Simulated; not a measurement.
# K2Se: varying the input, part 2 of 2

Aim: change settings of a sound input for K2Se at random, sound and unsound, see how each run ends, and step back from each failure until it runs.

DFT PBE, scalar-relativistic, plane waves, PAW for the reference; the trials change it, as their inputs show.

These settings were drawn at random to show what each does; none of the numbers is a converged property of the crystal.

The input of step 2, to which the differences refer:

```yaml
crystal:
  lattice:
    - [0.0, 3.838, 3.838]
    - [3.838, 0.0, 3.838]
    - [3.838, 3.838, 0.0]
  atoms:
    - { symbol: K, position: [0.25, 0.25, 0.25] }
    - { symbol: K, position: [0.75, 0.75, 0.75] }
    - { symbol: Se, position: [0.0, 0.0, 0.0] }
basis:
  ecutwfc: 420
kpoints:
  mp_grid: { grid: [4, 4, 4] }
hamiltonian:
  xc: pbe
scf:
  occupations: { method: gaussian, width: 0.1 }
output:
  forces: true
  stress: true
  eigenvalues: true
```

**8. Trial 5**

The input, input.yaml:

```yaml
crystal:
  lattice:
    - [0.0, 3.838, 3.838]
    - [3.838, 0.0, 3.838]
    - [3.838, 3.838, 0.0]
  atoms:
    - { symbol: K, position: [0.577, 0.711, 0.39] }
    - { symbol: K, position: [1.077, 1.211, 0.89] }
    - { symbol: Se, position: [0.327, 0.461, 0.14] }
basis:
  ecutwfc: "17 Ry"
kpoints:
  mp_grid: { grid: [4, 4, 4] }
hamiltonian:
  xc: lda
scf:
  occupations: { method: gaussian, width: 0.1 }
output:
  forces: true
  stress: true
  eigenvalues: true
relax:
  adjacent_minimum: "off"
  f_tol: 0.02
  max_steps: 30
```

On the command line:

```
dft run input.yaml --threads 1 --pin off --max-ram 1331MiB --backend cpu --events-out ev --progress --plain --runs-dir out
```

Standard output:

```text
Warning: basis.ecutwfc = 231.296783090898 eV is below the records' recommended 420 eV, and the density's cutoff is lower with it unless basis.ecutrho_ratio is high enough to keep the records' density cutoff: compare with a run at a higher cutoff
Warning: output.stress: scf.convergence.dr2_threshold = 1e-7 eV (the SCF's general default) is looser than the 3e-10 eV advised for a printed stress (1e-10 eV for each atom of the cell: 3). What an SCF threshold leaves in a stress goes as its square root, and in the free energy as the threshold itself, and one threshold admits the most on a small cell: of the crystals measured, under no hybrid functional and no lock of the moments, on runs that ended without the residual-converged pass, on stresses that held no estimate of that error, the worst erred by over 100 MPa in a component at 1e-7 eV an atom and by under 5 at 1e-10. Every solve of this run answers to scf.convergence.dr2_threshold, and the tensor of one is reported: a single SCF on the reported geometry and on this run's grids (its basis.xc_grid and basis.ecutrho_ratio typed), with scf.convergence.dr2_threshold at 3e-10 eV or tighter, prints it and tightens no other solve. Else set scf.convergence.dr2_threshold to 3e-10 eV or tighter. The threshold is an SCF's pass mark: one that does not reach it within its budget of iterations ends unconverged, or closes short of it on a stop that the run arms, and scf.convergence.dr2_threshold's page says what that costs each kind of run
Warning: RAYON_NUM_THREADS=1 ignored (pool sized by the plan → 1); use --threads N
The last accepted step is kept in <dir> (removed where the run ends without a failure and the disk answers)
Engine: dft, x86_64-unknown-linux-gnu
Pseudopotentials: kind: paw
Pseudopotential: K, paw, valence charge 9, recommended cutoff 420 eV (normal), K.paw
Pseudopotential: Se, paw, valence charge 16, recommended cutoff 420 eV (normal), Se.paw
Functional definition: SPW92
  exchange = slater_x
  correlation = pw_c
Crystal: 3 atoms, lattice volume = 113.069 Å³
Basis set: ecut = 231.296783090898 eV, 893 PW (Γ)
Bands: 21, of which v1, the nominal top of the filled ones, is band 17 counted from 1 (16 counted from 0)
Symmetry: 48 space group operations
Space group: Fm-3m (ITA 225), of the structure as read, at distance tolerance 4.8e-5 Å
k-points: 8 of 64
Non-local potential: K, projectors of the file, l = 0: 3, l = 1: 2, l = 2: 2
Non-local potential: Se, projectors of the file, l = 0: 2, l = 1: 2, l = 2: 3, l = 3: 1
PAW form: soft (Blöchl's): semilocal exchange-correlation on the pseudo side does not see the compensation charge
PAW frozen core: K, regenerated for the run's functional, and the local potential with it (the file was generated under x = pbe(κ = 0.804, μ = 0.2195149727645171), c = pbe(β = 0.06672455060314922))
PAW frozen core: Se, regenerated for the run's functional, and the local potential with it (the file was generated under x = pbe(κ = 0.804, μ = 0.2195149727645171), c = pbe(β = 0.06672455060314922))
PAW one-centre angular grid: K, 110 points (default); XC on 64 Gauss nodes
PAW one-centre angular grid: Se, 590 points (default); XC on 64 Gauss nodes
Initial density: superposition of atomic densities (neutral atoms: chi_scale 0, normalization atom), corrected by the library's trained network
Initial wavefunctions: pseudopotential atomic-orbital guess
Functional: x = slater, c = lda
SCF iter   1: F=—  HF=-8377.740596 eV  |F-HF|=—  |Δ(HF+E_count)|=         —  Δρ=7.69e-3  dr2=3.73e-2  ethr=1.77e-3  ⟨swp⟩=6.0  Hψ=752  notcnv=0
preconditioner: auto → none  [insulator: Δε(μ)=1.881 eV  Ē_g=13.625 eV  σ=0.100 eV  W_gap=1.00  n_scr=14 (ndim 8)  ℏωp=15.6 eV  f_vac=0.193  D(μ)=0.00/eV (n_scr^D=0)  ε∞_Penn≈2.3]
SCF iter   2: F=—  HF=-8377.598203 eV  |F-HF|=—  |Δ(HF+E_count)|=   1.42e-1  Δρ=3.71e-3  dr2=1.24e-2  ethr=1.10e-4  ⟨swp⟩=2.0  Hψ=399  notcnv=0
SCF iter   3: F=—  HF=-8377.586592 eV  |F-HF|=—  |Δ(HF+E_count)|=   1.16e-2  Δρ=1.89e-3  dr2=7.35e-3  ethr=3.64e-5  ⟨swp⟩=2.0  Hψ=304  notcnv=0
SCF iter   4: F=—  HF=-8377.584254 eV  |F-HF|=—  |Δ(HF+E_count)|=   2.34e-3  Δρ=5.39e-4  dr2=2.46e-4  ethr=2.16e-5  ⟨swp⟩=2.0  Hψ=200  notcnv=0
SCF iter   5: F=—  HF=-8377.584181 eV  |F-HF|=—  |Δ(HF+E_count)|=   7.36e-5  Δρ=9.76e-5  dr2=5.30e-6  ethr=7.25e-7  ⟨swp⟩=2.0  Hψ=200  notcnv=0
SCF iter   6: F=—  HF=-8377.584180 eV  |F-HF|=—  |Δ(HF+E_count)|=   5.17e-7  Δρ=1.50e-5  dr2=1.15e-7  ethr=1.56e-8  ⟨swp⟩=2.1  Hψ=200  notcnv=0
SCF iter   7: F=-8377.584180 eV  HF=-8377.584180 eV  |F-HF|=1.33e-10  |Δ(HF+E_count)|=   8.73e-9  Δρ=4.00e-7  dr2=1.94e-10  ethr=2.94e-10  ⟨swp⟩=3.2  Hψ=459  notcnv=0
SCF 1 converged in 7 iterations: F = -8377.584180 eV  dr2 = 1.94e-10
relax step   1: F+E_penalty+E_count = -8377.58418030 eV  Δ(F+E_penalty+E_count) = +0.000e0 eV  max|allowed force component| = 1.388e-17 eV/Å  Δτ_max = 0.0000 Å  (7 SCF iters, accepted)
SCF converged after 7 iterations
Free energy (F): -8377.584180 eV
Harris-Foulkes:  -8377.584180 eV  (|F-HF|=1.33e-10)
Internal energy: -8377.584180 eV  (E = F + TS)
E sigma→0 (E₀):  -8377.584180 eV
Fermi energy:    3.458947 eV
--- Per-component energies (eV) ---
  E_band       = -670.348780
  E_kinetic    = 627.232739
  E_local      = -4296.368210  (includes V_loc(G=0)·N_el)
  E_nonlocal   = -541.635910
  E_hartree    = 1924.996195
  E_xc         = -369.922771
  E_vxc        = -426.087180  (∫ρ·V_xc dr)
  E_paw        = -3328.160983  (= ΣΔE_a)
  E_vpaw       = 116.544157  (= ΣTr[D̂ρ^β])
  E_aug_tail   = -0.027000  (compensation charges beyond the density's cutoff)
  E_ewald      = -2396.430602
  E_core_change = 2.732362  (= ΣΔE_core)
  E_smearing   = -0.000000  (= −TS)
  E_closure    = 0.000000  (closes the sum)
  Σ components = -8377.584180   (vs F -8377.584180, Δ=0.00e0)
--- Forces (eV/Å), atoms counted from 1 ---
  atom   1  K     -0.00000000    -0.00000000    -0.00000000
  atom   2  K     -0.00000000    -0.00000000    -0.00000000
  atom   3  Se     0.00000000     0.00000000     0.00000000
  max |Σ_I F_I| component: 4.16e-17 eV/Å
--- Stress (GPa, compression-positive) ---
       -1.412245       0.000000       0.000000
       -0.000000      -1.412245      -0.000000
       -0.000000      -0.000000      -1.412245
  P = ⅓ Tr σ = -1.4122 GPa (-14.122 kbar)
--- Band table (eV; the first three rows and the last of 8) ---
  k-point 0: bands = ["-43.9639", "-43.9639", "-43.9639", "-43.9406", "-43.9406", "-26.6241", "-26.5593", "-10.3076", "-10.3076", "-10.3076", "-10.1443", "-10.1443", "-10.1443", "-7.6157", "2.3706", "2.3706", "2.3706", "4.4000", "7.7400", "7.7400", "9.7249"]
  k-point 1: bands = ["-43.9677", "-43.9677", "-43.9587", "-43.9587", "-43.9451", "-26.6127", "-26.5709", "-10.3035", "-10.2991", "-10.2991", "-10.1987", "-10.1688", "-10.1688", "-7.5261", "1.9902", "2.4221", "2.4221", "5.5086", "7.7762", "7.7762", "8.5387"]
  k-point 2: bands = ["-43.9564", "-43.9548", "-43.9548", "-43.9394", "-43.9394", "-26.5897", "-26.5896", "-10.3157", "-10.2387", "-10.2331", "-10.2331", "-10.2243", "-10.2243", "-7.4428", "1.8129", "2.4746", "2.4746", "6.7955", "7.0245", "7.9214", "7.9214"]
  k-point 7: bands = ["-43.9559", "-43.9545", "-43.9512", "-43.9512", "-43.9506", "-26.5899", "-26.5899", "-10.4698", "-10.3830", "-10.2351", "-10.2351", "-10.0905", "-10.0885", "-7.3998", "2.0899", "2.0899", "2.4874", "5.9582", "7.8994", "7.8994", "8.6775"]
--- Relaxed structure (1 steps of the walk, 1 accepted, 0 SCFs on fresh bases) ---
  F+E_penalty+E_count = -8377.58418030 eV   max|allowed force component| = 1.388e-17 eV/Å
  atoms:
    - { symbol: K, position: [0.577, 0.7110000000000001, 0.39] }
    - { symbol: K, position: [1.077, 1.2110000000000003, 0.8900000000000001] }
    - { symbol: Se, position: [0.32699999999999996, 0.4610000000000001, 0.14] }
```

Run time: 2.4 s. Hardware: 1 thread of an x86-64 CPU, shared host; peak memory 0.3 GiB.

The relaxation ends after 1 steps and 7 SCF iterations, 0.00 meV per atom under its start, at 37.69 Å³/atom: pressure -1.41 GPa, gap between the k-points 1.89 eV. It warns that the cutoff lies under the recommended one.

**9. Trial 6**

The input, input.yaml:

```yaml
crystal:
  lattice:
    - [0.0, 3.7529735822, 3.7529735822]
    - [3.7529735822, 0.0, 3.7529735822]
    - [3.7529735822, 3.7529735822, 0.0]
  atoms:
    - { symbol: K, position: [0.25, 0.25, 0.25] }
    - { symbol: K, position: [0.75, 0.75, 0.75] }
    - { symbol: Se, position: [0.0, 0.0, 0.0] }
basis:
  ecutwfc: 430
kpoints:
  mp_grid: { grid: [4, 4, 4] }
hamiltonian:
  xc: pbe
  dispersion: d3bjatm
scf:
  occupations: { method: gaussian, width: 0.1 }
  mixing: { beta: 0.18, ndim: 6 }
  max_iter: 30
  convergence: { dr2_threshold: "1e-4 eV" }
output:
  forces: true
  stress: true
  eigenvalues: true
```

On the command line:

```
dft run input.yaml --threads 1 --pin off --max-ram 1331MiB --backend cpu --events-out ev --progress --plain --runs-dir out
```

Standard output, shortened:

```text
Warning: scf.convergence.dr2_threshold = 1e-4 eV is looser than this run's default, which is 1e-7 eV or tighter. The error in the forces grows as the threshold's square root, so leave the key out unless less accurate forces are enough
Warning: output.stress: scf.convergence.dr2_threshold = 1e-4 eV is looser than the 3e-10 eV advised for a printed stress (1e-10 eV for each atom of the cell: 3). What an SCF threshold leaves in a stress goes as its square root, and in the free energy as the threshold itself, and one [...]
Warning: RAYON_NUM_THREADS=1 ignored (pool sized by the plan → 1); use --threads N
[...]
Pseudopotentials: kind: paw
Pseudopotential: K, paw, valence charge 9, recommended cutoff 420 eV (normal), K.paw
Pseudopotential: Se, paw, valence charge 16, recommended cutoff 420 eV (normal), Se.paw
Functional definition: PBE
[...]
Crystal: 3 atoms, lattice volume = 105.720 Å³
Basis set: ecut = 430 eV, 2109 PW (Γ), exchange–correlation on 72×72×72 points (8 copies of the dense FFT grid, shifted against one another)
Bands: 21, of which v1, the nominal top of the filled ones, is band 17 counted from 1 (16 counted from 0)
Symmetry: 48 space group operations
Space group: Fm-3m (ITA 225), of the structure as read, at distance tolerance 4.7e-5 Å
k-points: 8 of 64
[...]
SCF iter   1: F=—  HF=-8548.572360 eV  |F-HF|=—  |Δ(HF+E_count)|=         —  Δρ=7.10e-4  dr2=8.31e-4  ethr=1.77e-3  ⟨swp⟩=5.6  Hψ=761  notcnv=0
[...]
SCF iter   6: F=-8548.570889 eV  HF=-8548.570889 eV  |F-HF|=6.29e-8  |Δ(HF+E_count)|=   1.10e-6  Δρ=1.32e-5  dr2=2.55e-7  ethr=3.74e-9  ⟨swp⟩=3.0  Hψ=604  notcnv=0
[...]
SCF converged after 6 iterations
Free energy (F): -8548.570889 eV
[...]
E sigma→0 (E₀):  -8548.570889 eV
Fermi energy:    4.438811 eV
[...]
--- Forces (eV/Å), atoms counted from 1 ---
  atom   1  K      0.00000000    -0.00000000    -0.00000000
  atom   2  K     -0.00000000    -0.00000000    -0.00000000
  atom   3  Se    -0.00000000     0.00000000     0.00000000
[...]
--- Stress (GPa, compression-positive) ---
        0.877367      -0.000000      -0.000000
       -0.000000       0.877367       0.000000
        0.000000      -0.000000       0.877367
  P = ⅓ Tr σ = 0.8774 GPa (8.774 kbar)
--- Band table (eV; the first three rows and the last of 8) ---
  k-point 0: bands = ["-41.5173", "-41.5173", "-41.5173", "-41.5153", "-41.5153", "-25.9401", "-25.8683", "-9.5373", "-9.5373", "-9.5373", "-9.3220", "-9.3220", "-9.3220", "-6.7933", "3.0888", "3.0888", "3.0888", "5.5859", "8.6139", "8.6139", "10.8359"]
[...]
```

Wall time 3.4 s (1 thread of an x86-64 CPU, shared host); peak memory 0.34 GiB.

The run converges in 6 SCF iterations on 8 irreducible k-points: pressure 0.88 GPa, gap between the k-points 2.30 eV. It warns that the SCF threshold is loose for the forces; that the typed SCF threshold is loose for the stress.

**10. Summary of the trials**

This closing draws on all 2 parts.

| trial | keys drawn | first outcome | set back | last run, energy against the reference (per atom) | its CPU time |
| --- | --- | --- | --- | --- | --- |
| 1 | the band count, the wavefunction cutoff | converged | none | -0.06 meV | 3.4 s |
| 2 | the structure, the wavefunction cutoff, the k-points, the mixing, the occupations, the spin settings | refused | the mixing | 169 meV | 3.6 s |
| 3 | the SCF limits, the k-points, the spin settings | converged | none | 5.13 eV | 3.1 s |
| 4 | the wavefunction cutoff, the k-points, the mixing, the outputs asked, the density cutoff, the search for lower states, the spin settings | converged | none | 34.3 meV | 10 s |
| 5 | the structure, the wavefunction cutoff, the task, the functional | converged | none | n/a | 2.1 s |
| 6 | the structure, the dispersion correction, the wavefunction cutoff, the SCF limits, the mixing | converged | none | n/a | 3.2 s |

Of the 6 drawn inputs in this table 5 converged at once. Energies (at zero smearing) are compared only where functional, U, dispersion, potentials, charge, fields and number of atoms are the reference's. The inputs are trials, many of them unsound on purpose. Their numbers show the effect of the settings and aren't properties of the material.
